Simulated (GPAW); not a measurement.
# Mo3Ir (Pm-3n) in GPAW: a series of runs

Runs on Mo3Ir. Level: PBEsol. Tasks: relaxation of cell and atoms.

All numbers are computed with GPAW 26.7.0; they aren't measurements. Logs are shortened: lines on timing, memory, paths and dates and some standing lists are left out, and cuts for length are marked. The log counts tension as positive stress, the text compression.

### 1 Starting point

It takes space group Pm-3n (No. 223, cubic). Conventional cell: a = 5.003 Å, b = 5.003 Å, c = 5.003 Å, α = 90.00°, β = 90.00°, γ = 90.00°. Around Ir (site symmetry m-3) lie 12 Mo at 2.80 Å. Mo (site symmetry -4m2) has 2 Mo at 2.50 Å and 4 Ir at 2.80 Å as nearest neighbours.

The cell comes from a database or a generator and needn't be the stable form of this composition.

### 2 Relaxation of cell and atoms, PBEsol, target pressure 20 GPa, at which the enthalpy is minimised

Contents of run.py:

```python
from ase import Atoms
from ase.filters import FrechetCellFilter
from ase.io import write
from ase.optimize import BFGS
from ase.units import GPa
from gpaw import GPAW, PW, setup_paths

setup_paths.insert(0, '.')

atoms = Atoms(['Ir', 'Ir', 'Mo', 'Mo', 'Mo', 'Mo', 'Mo', 'Mo'],
              cell=[[5.002782, 0.0, 0.0],
                    [0.0, 5.002782, 0.0],
                    [0.0, 0.0, 5.002782]],
              scaled_positions=[[0.0, 0.0, 0.0],
                                [0.5, 0.5, 0.5],
                                [0.0, 0.5, 0.75],
                                [0.0, 0.5, 0.25],
                                [0.75, 0.0, 0.5],
                                [0.25, 0.0, 0.5],
                                [0.5, 0.75, 0.0],
                                [0.5, 0.25, 0.0]],
              pbc=True)

calc = GPAW(mode=PW(600),
            xc='PBEsol',
            kpts={'size': (4, 4, 4), 'gamma': True},
            occupations={'name': 'fermi-dirac', 'width': 0.05},
            nbands=96,
            convergence={'density': 1e-05, 'forces': 0.0001},
            maxiter=150,
            txt='gpaw.txt')
atoms.calc = calc
opt = BFGS(FrechetCellFilter(atoms, scalar_pressure=20 * GPa), trajectory='relax.traj', logfile='-')
done = opt.run(fmax=0.02, steps=60)
calc.write('gs.gpw')
write('result.traj', atoms)
print('Converged:', done)
print('Cell:', atoms.cell.cellpar().round(4))
print('Volume:', round(atoms.get_volume(), 4))
print(atoms.get_scaled_positions().round(5))
```

Potentials or basis: PAW data sets generated in the run's folder for this functional, pw.

Started as:

```console
$ gpaw-setup -f PBEsol Ir Mo
$ OMP_NUM_THREADS=1 python run.py
```

gpaw.txt:

```text
__  _  _
 | _ |_)|_||  |
 |__||  | ||/\| - 26.7.0

Input parameters:
  mode=PW(ecut=600.0),
  convergence={'density': 1e-05, 'forces': 0.0001},
  kpts=MonkhorstPack(size=(4, 4, 4), gamma=True),
  maxiter=150,
  nbands=96,
  occupations=Occupations(name='fermi-dirac', width=0.05),
  xc=XC(name='PBEsol')

Diagonalizing LCAO Hamiltonian
Converting LCAO to pw mode
    .-----------.
   /|           |
  / |           |
 *Mo|           |
 |  |           |
 |  |   Ir      |
 |MoMo----Mo----.
 | /     Mo    /
 |/     Mo    /
 Ir----------*

Atoms  # Å, Bohr magnetons
|   | symbol |        x |        y |        z |    initial magnetic moments |
|---|--------|----------|----------|----------|-----------------------------|
| 0 |     Ir | 0.000000 | 0.000000 | 0.000000 | ( 0.0000,  0.0000,  0.0000) |
| 1 |     Ir | 2.501391 | 2.501391 | 2.501391 | ( 0.0000,  0.0000,  0.0000) |
| 2 |     Mo | 0.000000 | 2.501391 | 3.752086 | ( 0.0000,  0.0000,  0.0000) |
| 3 |     Mo | 0.000000 | 2.501391 | 1.250695 | ( 0.0000,  0.0000,  0.0000) |
| 4 |     Mo | 3.752086 | 0.000000 | 2.501391 | ( 0.0000,  0.0000,  0.0000) |
| 5 |     Mo | 1.250695 | 0.000000 | 2.501391 | ( 0.0000,  0.0000,  0.0000) |
| 6 |     Mo | 2.501391 | 3.752086 | 0.000000 | ( 0.0000,  0.0000,  0.0000) |
| 7 |     Mo | 2.501391 | 1.250695 | 0.000000 | ( 0.0000,  0.0000,  0.0000) |

Unit cell  # Å
| periodic |        x |        y |        z |  lengths |    angles |
|----------|----------|----------|----------|----------|-----------|
|      yes | 5.002782 | 0.000000 | 0.000000 | 5.002782 | 90.000000 |
|      yes | 0.000000 | 5.002782 | 0.000000 | 5.002782 | 90.000000 |
|      yes | 0.000000 | 0.000000 | 5.002782 | 5.002782 | 90.000000 |

Number of symmetries: 24
Symmetry operations  # r_c * U_cc + t_c -> r_c
|    | kind |            matrix            |
|----|------|------------------------------|
|  0 |  E   |  1, 0, 0,  0, 1, 0,  0, 0, 1 |
|  1 |  σ   |  1, 0, 0,  0, 1, 0,  0, 0,-1 |
|  2 |  σ   |  1, 0, 0,  0,-1, 0,  0, 0, 1 |
|  3 |  C2  |  1, 0, 0,  0,-1, 0,  0, 0,-1 |
|  4 |  C3  |  0, 1, 0,  0, 0, 1,  1, 0, 0 |
|  5 |  S6  |  0, 1, 0,  0, 0, 1, -1, 0, 0 |
|  6 |  S6  |  0, 1, 0,  0, 0,-1,  1, 0, 0 |
|  7 |  C3  |  0, 1, 0,  0, 0,-1, -1, 0, 0 |
|  8 |  C3  |  0, 0, 1,  1, 0, 0,  0, 1, 0 |
[... 150 lines left out ...]
SCF iterations
|iter     | |      energy | eigst |  dens |force |
|---------|-|-------------|-------|-------|------|
|iter:   1| | -101.022399 | +0.54 |       |      |
|iter:   2| |  -99.173043 | -1.21 | -1.01 |      |
|iter:   3| |  -94.220705 | -1.01 | -1.07 |      |
|iter:   4| |  -93.511083 | -1.51 | -1.43 |      |
|iter:   5| |  -93.499676 | -2.75 | -1.99 |      |
|iter:   6| |  -93.512899c| -3.19 | -2.25 |      |
|iter:   7| |  -93.501810c| -3.73 | -2.49 |      |
|iter:   8| |  -93.503108c| -4.03 | -2.82 |      |
|iter:   9| |  -93.503223c| -4.89 | -3.48 |      |
|iter:  10| |  -93.503267c| -5.44 | -3.81 |      |
|iter:  11| |  -93.503269c| -6.18 | -4.70 |      |
|iter:  12| |  -93.503272c| -6.88 | -5.06c|      |
|iter:  13| |  -93.503272c| -7.48c| -5.46c|      |
|iter:  14| |  -93.503272c| -7.90c| -5.96c|-4.18c|

Converged in 14 steps
Energy contributions relative to reference atoms: (reference = -1629144.031047)
[... 50 lines left out ...]
Forces  # eV/Ang
|        x |        y |        z |
|----------|----------|----------|
|  0.00000 |  0.00000 |  0.00000 |  # Ir   0
| -0.00000 | -0.00000 | -0.00000 |  # Ir   1
| -0.00000 |  0.00000 |  0.00000 |  # Mo   2
|  0.00000 |  0.00000 | -0.00000 |  # Mo   3
|  0.00000 |  0.00000 |  0.00000 |  # Mo   4
| -0.00000 |  0.00000 |  0.00000 |  # Mo   5
|  0.00000 |  0.00000 |  0.00000 |  # Mo   6
|  0.00000 | -0.00000 |  0.00000 |  # Mo   7

Interpolating wave functions to new cell
    .-----------.
   /|           |
  / |           |
 * Mo           |
 |  |           |
 |  |    Ir     |
 | MMo----Mo----.
 | /     Mo    /
 |/     Mo    /
 Ir----------*

Atoms  # Å, Bohr magnetons
|   | symbol |         x |        y |        z |    initial magnetic moments |
|---|--------|-----------|----------|----------|-----------------------------|
| 0 |     Ir |  0.000000 | 0.000000 | 0.000000 | ( 0.0000,  0.0000,  0.0000) |
| 1 |     Ir |  2.488419 | 2.488419 | 2.488419 | ( 0.0000,  0.0000,  0.0000) |
| 2 |     Mo | -0.000000 | 2.488419 | 3.732628 | ( 0.0000,  0.0000,  0.0000) |
| 3 |     Mo |  0.000000 | 2.488419 | 1.244209 | ( 0.0000,  0.0000,  0.0000) |
| 4 |     Mo |  3.732628 | 0.000000 | 2.488419 | ( 0.0000,  0.0000,  0.0000) |
| 5 |     Mo |  1.244209 | 0.000000 | 2.488419 | ( 0.0000,  0.0000,  0.0000) |
[... 184 lines left out ...]
|iter:   9| |  -93.596582c| -7.20 | -4.59 |      |
|iter:  10| |  -93.596583c| -7.51c| -4.94 |      |
|iter:  11| |  -93.596583c| -7.84c| -5.72c|      |
|iter:  12| |  -93.596583c| -8.21c| -6.22c|-4.02c|

Converged in 12 steps
Energy contributions relative to reference atoms: (reference = -1629144.031047)
[... 62 lines left out ...]
Interpolating wave functions to new cell

         Mo

               Ir
         MMo    Mo
                Mo

       Ir     Mo

Atoms  # Å, Bohr magnetons
|   | symbol |        x |         y |         z |    initial magnetic moments |
|---|--------|----------|-----------|-----------|-----------------------------|
| 0 |     Ir | 0.000000 |  0.000000 | -0.000000 | ( 0.0000,  0.0000,  0.0000) |
| 1 |     Ir | 2.426980 |  2.426980 |  2.426980 | ( 0.0000,  0.0000,  0.0000) |
| 2 |     Mo | 0.000000 |  2.426980 |  3.640472 | ( 0.0000,  0.0000,  0.0000) |
| 3 |     Mo | 0.000000 |  2.426980 |  1.213487 | ( 0.0000,  0.0000,  0.0000) |
| 4 |     Mo | 3.640472 |  0.000000 |  2.426980 | ( 0.0000,  0.0000,  0.0000) |
| 5 |     Mo | 1.213487 | -0.000000 |  2.426980 | ( 0.0000,  0.0000,  0.0000) |
| 6 |     Mo | 2.426980 |  3.640472 | -0.000000 | ( 0.0000,  0.0000,  0.0000) |
| 7 |     Mo | 2.426980 |  1.213487 | -0.000000 | ( 0.0000,  0.0000,  0.0000) |

Unit cell  # Å
| periodic |         x |         y |        z |  lengths |    angles |
|----------|-----------|-----------|----------|----------|-----------|
|      yes |  4.853959 |  0.000000 | 0.000000 | 4.853959 | 90.000000 |
|      yes |  0.000000 |  4.853959 | 0.000000 | 4.853959 | 90.000000 |
|      yes | -0.000000 | -0.000000 | 4.853959 | 4.853959 | 90.000000 |

Number of symmetries: 24
Symmetry operations  # r_c * U_cc + t_c -> r_c
|    | kind |            matrix            |
|----|------|------------------------------|
|  0 |  E   |  1, 0, 0,  0, 1, 0,  0, 0, 1 |
|  1 |  σ   |  1, 0, 0,  0, 1, 0,  0, 0,-1 |
|  2 |  σ   |  1, 0, 0,  0,-1, 0,  0, 0, 1 |
|  3 |  C2  |  1, 0, 0,  0,-1, 0,  0, 0,-1 |
|  4 |  C3  |  0, 1, 0,  0, 0, 1,  1, 0, 0 |
|  5 |  S6  |  0, 1, 0,  0, 0, 1, -1, 0, 0 |
|  6 |  S6  |  0, 1, 0,  0, 0,-1,  1, 0, 0 |
|  7 |  C3  |  0, 1, 0,  0, 0,-1, -1, 0, 0 |
|  8 |  C3  |  0, 0, 1,  1, 0, 0,  0, 1, 0 |
[... 150 lines left out ...]
SCF iterations
|iter     | |      energy | eigst |  dens |force |
|---------|-|-------------|-------|-------|------|
|iter:   1| |  -94.910150 | +0.06 |       |      |
|iter:   2| |  -94.547382 | -1.64 | -1.33 |      |
|iter:   3| |  -93.350585 | -1.66 | -1.40 |      |
|iter:   4| |  -93.222439 | -2.39 | -1.85 |      |
|iter:   5| |  -93.254456 | -3.14 | -2.40 |      |
|iter:   6| |  -93.285114 | -3.19 | -2.61 |      |
|iter:   7| |  -93.286419c| -4.35 | -3.33 |      |
|iter:   8| |  -93.285058c| -4.76 | -3.08 |      |
|iter:   9| |  -93.285050c| -5.84 | -3.97 |      |
|iter:  10| |  -93.285052c| -6.48 | -4.40 |      |
|iter:  11| |  -93.285052c| -7.19 | -5.02c|      |
|iter:  12| |  -93.285052c| -7.65c| -5.58c|      |
|iter:  13| |  -93.285052c| -7.87c| -6.05c|-3.99 |
|iter:  14| |  -93.285052c| -8.23c| -6.47c|-5.06c|

Converged in 14 steps
Energy contributions relative to reference atoms: (reference = -1629144.031047)

Energy contributions:
  Kinetic:         -15.359968
  Coulomb:          -6.470837
  Zero:             -2.351846
  External:          0.000000
  Xc:              -69.041775
  Entropy:          -0.121252
  Spinorbit:         0.000000
  ----------------------------
  Free energy:     -93.345678
  Extrapolated:    -93.285052
[... 28 lines left out ...]
No gap
No difference between direct/indirect transitions

Stress tensor  # eV/Ang^3
|         x |         y |         z |
|-----------|-----------|-----------|
| -0.115089 |  0.000000 |  0.000000 |
|  0.000000 | -0.115089 |  0.000000 |
|  0.000000 |  0.000000 | -0.115089 |

Forces  # eV/Ang
|        x |        y |        z |
|----------|----------|----------|
| -0.00000 | -0.00000 | -0.00000 |  # Ir   0
|  0.00000 |  0.00000 |  0.00000 |  # Ir   1
|  0.00000 |  0.00000 | -0.00004 |  # Mo   2
|  0.00000 |  0.00000 |  0.00004 |  # Mo   3
| -0.00004 |  0.00000 |  0.00000 |  # Mo   4
|  0.00004 |  0.00000 |  0.00000 |  # Mo   5
|  0.00000 | -0.00004 |  0.00000 |  # Mo   6
|  0.00000 |  0.00004 |  0.00000 |  # Mo   7

Interpolating wave functions to new cell

         Mo

               Ir
         MMo    Mo
                Mo

       Ir     Mo

Atoms  # Å, Bohr magnetons
|   | symbol |         x |         y |         z |    initial magnetic moments |
|---|--------|-----------|-----------|-----------|-----------------------------|
| 0 |     Ir | -0.000000 | -0.000000 | -0.000000 | ( 0.0000,  0.0000,  0.0000) |
| 1 |     Ir |  2.423360 |  2.423360 |  2.423360 | ( 0.0000,  0.0000,  0.0000) |
| 2 |     Mo | -0.000000 |  2.423360 |  3.635042 | ( 0.0000,  0.0000,  0.0000) |
| 3 |     Mo | -0.000000 |  2.423360 |  1.211678 | ( 0.0000,  0.0000,  0.0000) |
| 4 |     Mo |  3.635042 |  0.000000 |  2.423360 | ( 0.0000,  0.0000,  0.0000) |
| 5 |     Mo |  1.211678 |  0.000000 |  2.423360 | ( 0.0000,  0.0000,  0.0000) |
| 6 |     Mo |  2.423360 |  3.635042 | -0.000000 | ( 0.0000,  0.0000,  0.0000) |
| 7 |     Mo |  2.423360 |  1.211678 | -0.000000 | ( 0.0000,  0.0000,  0.0000) |

Unit cell  # Å
| periodic |         x |        y |         z |  lengths |    angles |
|----------|-----------|----------|-----------|----------|-----------|
|      yes |  4.846720 | 0.000000 | -0.000000 | 4.846720 | 90.000000 |
|      yes | -0.000000 | 4.846720 | -0.000000 | 4.846720 | 90.000000 |
|      yes | -0.000000 | 0.000000 |  4.846720 | 4.846720 | 90.000000 |

Number of symmetries: 24
Symmetry operations  # r_c * U_cc + t_c -> r_c
|    | kind |            matrix            |
|----|------|------------------------------|
|  0 |  E   |  1, 0, 0,  0, 1, 0,  0, 0, 1 |
|  1 |  σ   |  1, 0, 0,  0, 1, 0,  0, 0,-1 |
|  2 |  σ   |  1, 0, 0,  0,-1, 0,  0, 0, 1 |
|  3 |  C2  |  1, 0, 0,  0,-1, 0,  0, 0,-1 |
|  4 |  C3  |  0, 1, 0,  0, 0, 1,  1, 0, 0 |
|  5 |  S6  |  0, 1, 0,  0, 0, 1, -1, 0, 0 |
|  6 |  S6  |  0, 1, 0,  0, 0,-1,  1, 0, 0 |
|  7 |  C3  |  0, 1, 0,  0, 0,-1, -1, 0, 0 |
|  8 |  C3  |  0, 0, 1,  1, 0, 0,  0, 1, 0 |
[... 206 lines left out ...]
No gap
No difference between direct/indirect transitions

Stress tensor  # eV/Ang^3
|         x |         y |         z |
|-----------|-----------|-----------|
| -0.125675 | -0.000000 |  0.000000 |
| -0.000000 | -0.125675 |  0.000000 |
|  0.000000 |  0.000000 | -0.125675 |

Forces  # eV/Ang
|        x |        y |        z |
|----------|----------|----------|
|  0.00000 | -0.00000 |  0.00000 |  # Ir   0
| -0.00000 |  0.00000 | -0.00000 |  # Ir   1
|  0.00000 |  0.00000 | -0.00003 |  # Mo   2
|  0.00000 |  0.00000 |  0.00003 |  # Mo   3
| -0.00003 |  0.00000 |  0.00000 |  # Mo   4
|  0.00003 |  0.00000 |  0.00000 |  # Mo   5
|  0.00000 | -0.00003 |  0.00000 |  # Mo   6
|  0.00000 |  0.00003 |  0.00000 |  # Mo   7

# Writing to gs.gpw (mode='')
```

Run time: 8.1 min. Hardware: 1 thread of Arm Neoverse V1, shared host; peak memory 0.38 GiB.

What came out:

| Property | Result |
| --- | --- |
| Free energy | -93.2840 eV |
| Relaxed volume | 14.23 Å³/atom |
| Relaxed cell | a = 4.847 Å, b = 4.847 Å, c = 4.847 Å, α = 90.00°, β = 90.00°, γ = 90.00° |
| Space group after relaxing (to 0.05 Å) | Pm-3n (No. 223) |
| Energy change on relaxing (the enthalpy is what falls) | +34.9 meV/atom |
| Ionic steps | 4 |
| Pressure after relaxing | 20.1 GPa |
| Band gap on the k mesh | none (metal or under the smearing width) |

Step by step:
| step | energy change (eV) | largest force (eV/Å) | pressure (GPa) | volume (Å³) |
| --- | --- | --- | --- | --- |
| 1 | 0.0000 | 0.0000 | -9.81 | 125.21 |
| 2 | -0.0933 | 0.0000 | -5.70 | 123.27 |
| 3 | 0.2182 | 0.0000 | 18.44 | 114.36 |
| 4 | 0.2795 | 0.0000 | 20.14 | 113.85 |

Final structure:
```yaml
crystal:
  lattice:
    - [4.84672, 0.00000, 0.00000]
    - [0.00000, 4.84672, 0.00000]
    - [0.00000, 0.00000, 4.84672]
  atoms:
    - { symbol: Ir, position: [0.00000, 0.00000, 0.00000] }
    - { symbol: Ir, position: [0.50000, 0.50000, 0.50000] }
    - { symbol: Mo, position: [0.00000, 0.50000, 0.75000] }
    - { symbol: Mo, position: [0.00000, 0.50000, 0.25000] }
    - { symbol: Mo, position: [0.75000, 0.00000, 0.50000] }
    - { symbol: Mo, position: [0.25000, 0.00000, 0.50000] }
    - { symbol: Mo, position: [0.50000, 0.75000, 0.00000] }
    - { symbol: Mo, position: [0.50000, 0.25000, 0.00000] }
```

Levels at points of the mesh, in eV from the Fermi level:
```
           k point  band 55  band 56  band 57  band 58  band 59  band 60
(0.00, 0.00, 0.00)    -1.49     0.08     0.08     0.17     0.17     0.17
(0.50, 0.00, 0.00)    -0.63    -0.63    -0.53    -0.53     0.05     0.05
(0.50, 0.50, 0.00)    -0.73    -0.07     0.28     0.37     0.51     0.51
(0.50, 0.50, 0.50)     0.35     0.35     0.35     0.35     0.35     0.35
```

Caveat: the real-space grid changes only in steps as the cell moves. Spin-orbit coupling is left out, which matters for the levels of Ir.

[end of part 1 of 2]
